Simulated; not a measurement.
SrBiIO2: input and output

input.yaml

```yaml
crystal:
  lattice:
    - [5.905852, 0.0, 0.0]
    - [2.952926, -6.805866, 0.0]
    - [0.0, 0.0, -5.769075]
  atoms:
    - { symbol: I, position: [0.7445, 0.511, 0.75] }
    - { symbol: I, position: [0.2555, 0.489, 0.25] }
    - { symbol: O, position: [0.247, 0.0, 0.0] }
    - { symbol: O, position: [0.753, 0.0, 0.5] }
    - { symbol: O, position: [0.753, 0.0, 0.0] }
    - { symbol: O, position: [0.247, 0.0, 0.5] }
    - { symbol: Sr, position: [0.405, 0.19, 0.75] }
    - { symbol: Sr, position: [0.595, 0.81, 0.25] }
    - { symbol: Bi, position: [0.0739, 0.8522, 0.75] }
    - { symbol: Bi, position: [0.9261, 0.1478, 0.25] }
  symmetry: { tolerance: 0.0003 }
kpoints:
  mp_grid: { grid: [5, 5, 5], shift: [0, 0, 0] }
  band_path:
    path:
      - [0.0, 0.0, 0.0]
      - [0.0, -0.5, 0.0]
      - [0.40587427, -0.29706286, 0.0]
      - [0.59412573, 0.29706286, 0.0]
      - [0.0, 0.0, 0.0]
      - [0.0, 0.0, -0.5]
      - [0.59412573, 0.29706286, -0.5]
      - [0.40587427, -0.29706286, -0.5]
      - [0.0, -0.5, -0.5]
      - [0.0, -0.5, 0.0]
      - [0.0, 0.0, 0.0]
    npoints: 6
magnetization:
  spin_polarized: false
scf:
  occupations: { method: fermi_dirac }
  lower_state_search: "off"
  max_iter: 200
hamiltonian:
  pseudopotentials: { kind: paw }
  xc: pbe
basis:
  ecutwfc: 420
  fft_grid_basis: typed
output:
  forces: true
  stress: true
  eigenvalues: true
  bader: true
  populations: true
  elf: true
  write_potential: true
  volumetric_format: npy
  dos:
    e_range: [-12, 8]
    de: 0.05
    projected: { site_lists: { Bi: [Bi], I: [I], O: [O], Sr: [Sr] } }
checkpoint:
  read: saved_state
```

The run starts from an earlier solution of this cell. 

Excerpt of what it printed:

```
Pseudopotentials: kind: paw
Pseudopotential: I, paw, valence charge 17, recommended cutoff 420 eV (normal), I.paw
Pseudopotential: O, paw, valence charge 6, recommended cutoff 420 eV (normal), O.paw
Pseudopotential: Sr, paw, valence charge 10, recommended cutoff 420 eV (normal), Sr.paw
Pseudopotential: Bi, paw, valence charge 15, recommended cutoff 420 eV (normal), Bi.paw
Functional definition: PBE
  exchange = pbe_x(kappa = kappa, mu = beta*pi^2/3)
  correlation = pbe_c(beta = beta)
Crystal: 10 atoms, lattice volume = 231.885 Å³
Basis set: ecut = 420 eV, 4545 PW (Γ), exchange–correlation on 80×100×80 points (8 copies of the dense FFT grid, shifted against one another)
Bands: 65, of which v1, the nominal top of the filled ones, is band 54 counted from 1 (53 counted from 0)
Symmetry: 8 space group operations
Space group: Cmcm (ITA 63), of the structure as read, at distance tolerance 1.8e-3 Å
k-points: 27 of 125
Initial density: read from a saved state, or passed on in memory by an earlier SCF of this step, an earlier step, the calling program or the single point that the run made first
Functional: x = pbe(κ = 0.804, μ = 0.2195), c = pbe(β = 0.0667)
SCF iter   1: F=—  Δρ=6.17e-4  dr2=8.95e-4
SCF iter   2: F=—  Δρ=3.43e-4  dr2=2.57e-4
SCF iter   3: F=—  Δρ=1.71e-4  dr2=7.43e-5
SCF iter   4: F=—  Δρ=4.32e-5  dr2=5.35e-6
SCF iter   5: F=—  Δρ=1.09e-5  dr2=2.47e-7
SCF iter   6: F=-49185.3209 eV  Δρ=3.03e-6  dr2=2.46e-8
Free energy (F): -49185.3209 eV
Harris-Foulkes:  -49185.3209 eV  (|F-HF|=3.04e-8)
Internal energy: -49185.3209 eV  (E = F + TS)
E sigma→0 (E₀):  -49185.3209 eV
Entropy (-TS):    0.0000 eV (-0.000 meV/atom)
Fermi energy:    8.6759 eV
--- Per-component energies (eV) ---
  E_band       = -1101.0467
  E_kinetic    = 2171.9036
  E_local      = -9747.8641  (includes V_loc(G=0)·N_el)
  E_nonlocal   = 1543.8568
  E_hartree    = 3907.5172
  E_xc         = -1203.7666
  E_vxc        = -1250.4391  (∫ρ·V_xc dr)
  E_paw        = -36982.3052  (= ΣΔE_a)
  E_vpaw       = -1633.5470  (= ΣTr[D̂ρ^β])
  E_aug_tail   = 0.0089  (compensation charges beyond the density's cutoff)
  E_ewald      = -8874.6715
  E_smearing   =  0.0000  (= −TS)
--- Forces (eV/Å), atoms counted from 1 ---
  atom   1  I      0.0000     0.0854     0.0000
  atom   2  I      0.0000    -0.0854     0.0000
  atom   3  O     -1.1234     0.0000     0.0000
  atom   4  O      1.1234     0.0000     0.0000
  atom   5  O      1.1234     0.0000     0.0000
  atom   6  O     -1.1234     0.0000     0.0000
  atom   7  Sr     0.0000    -0.1163     0.0000
  atom   8  Sr     0.0000     0.1163     0.0000
  atom   9  Bi     0.0000    -0.4106     0.0000
  atom  10  Bi     0.0000     0.4106     0.0000
--- Stress (GPa, compression-positive) ---
       -0.7279       0.0000       0.0000
        0.0000       0.9726       0.0000
        0.0000       0.0000       1.3739
  P = ⅓ Tr σ = 0.5395 GPa (5.395 kbar)
```

Origin: a database entry at a rescaled volume.

Cost: the run behind this (10 atoms in its input) needed 85 s of wall time on one thread (processor not recorded). The program was a development build.
